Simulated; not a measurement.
Crystal: SiRu.

```
Ru Si
1.0
     2.91612    0.00000    0.00000
     0.00000    2.91612    0.00000
     0.00000    0.00000    2.91612
Ru Si
1 1
Direct
  0.00000 0.00000 0.00000
  0.50000 0.50000 0.50000
```

The cell comes from a database or a generator and needn't be the stable form of this composition.

Base run:

```yaml
Program: an electronic-structure code
Functional: PBEsol
Potentials_or_basis: all-electron LAPW, non-relativistic
Cutoff: 250 eV
Density_cutoff: 1001 eV
Basis_error_allowed: 0.001 eV/atom
k_mesh: 9 × 9 × 9
Occupations: fermi-dirac, width 0.05 eV
Spin: no spin polarisation
```

Its results: pressure 3.1 GPa.

**Question.** The run is repeated on the same cell with these changes: potentials or basis from all-electron LAPW, non-relativistic to all-electron LAPW, inner shells corrected to Dirac's equation. What comes out?

**Answer.** Pressure -1.4 GPa.

Caveats: relativity is left out, which matters for the heavier elements (some runs).

Not every run made on this cell is shown here.

Of two timed runs behind this (PBEsol band structure; inputs of 2 atoms), the shorter needed 3.7 s of wall time and the longer 3.9 s, on one thread of Intel Xeon 6975P-C (Granite Rapids). The hosts were shared, and the program was a development build.
